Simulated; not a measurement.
GdNi:

```xyz
4
Lattice="1.8890 -5.1825 0.0000 1.8890 5.1825 0.0000 0.0000 0.0000 4.2210" Properties=species:S:1:pos:R:3 pbc="T T T"
Gd    1.8890    3.7314    3.1658
Gd    1.8890   -3.7314    1.0553
Ni    1.8890    0.7463    3.1658
Ni    1.8890   -0.7463    1.0553
```

- Program: an electronic-structure code
- Task: relaxation of cell and atoms
- Functional: PBEsol
- Dispersion: D3(BJ)
- Potentials or basis: built-in PAW
- Cutoff: 420 eV (not typed: the program's choice for these potentials)
- k mesh: 8 × 8 × 6
- Occupations: fermi-dirac, width 0.05 eV
- Spin: collinear spin, ferromagnetic start
- Starting moments: [7.0, 7.0, 1.0, 1.0] μB

At the start: volume 20.66 Å³/atom.

Problem. Where does the relaxation end?

Solution. It ends after 7 steps and the volume is 18.48 Å³/atom (-10.6 %); space group Cmcm (No. 63, to 0.05 Å); moment 14.38 μB per cell.

Step by step:
```
step  energy change (eV)  largest force (eV/Å)  volume (Å³)
   1              0.0000                0.2267        82.65
   2             -0.2202                0.1457        71.82
   3             -0.2385                0.1418        74.19
   4             -0.2402                0.0744        74.25
   5             -0.2419                0.0087        73.94
   6             -0.2420                0.0055        73.91
   7             -0.2399                0.0055        73.91
```

Final structure:
```cif
data_structure
_symmetry_space_group_name_H-M 'P 1'
_symmetry_Int_Tables_number 1
_cell_length_a 5.2744
_cell_length_b 5.2744
_cell_length_c 4.1325
_cell_angle_alpha 90.000
_cell_angle_beta 90.000
_cell_angle_gamma 139.994
_cell_volume 73.91
loop_
_atom_site_label
_atom_site_type_symbol
_atom_site_fract_x
_atom_site_fract_y
_atom_site_fract_z
_atom_site_occupancy
Gd1 Gd 0.14008 0.85992 0.75000 1
Gd2 Gd 0.85992 0.14008 0.25000 1
Ni1 Ni 0.42562 0.57438 0.75000 1
Ni2 Ni 0.57438 0.42562 0.25000 1
```

Caveat: the plane-wave basis is chosen anew once the cell has moved, so the energies of steps on either side of that aren't comparable; without U or exact exchange the f levels are misplaced, which can shift volumes; pairwise dispersion overbinds metals, which lowers pressure and volume; the PAW data sets come from PBE, with cores solved anew for the run's functional, which leaves a small shift of forces and pressure.

Time and hardware: the PBEsol+D3(BJ) cell relaxation behind this (4 atoms in its input) took 6.5 min on 2 threads of Arm Neoverse N1, with a peak memory of 0.78 GiB. Launch command: `dft run input.yaml --threads 2 --pin off --max-ram 5632MiB --backend cpu --events-out ev --progress --plain --runs-dir out`. The host was shared with other jobs. The program was a development build.
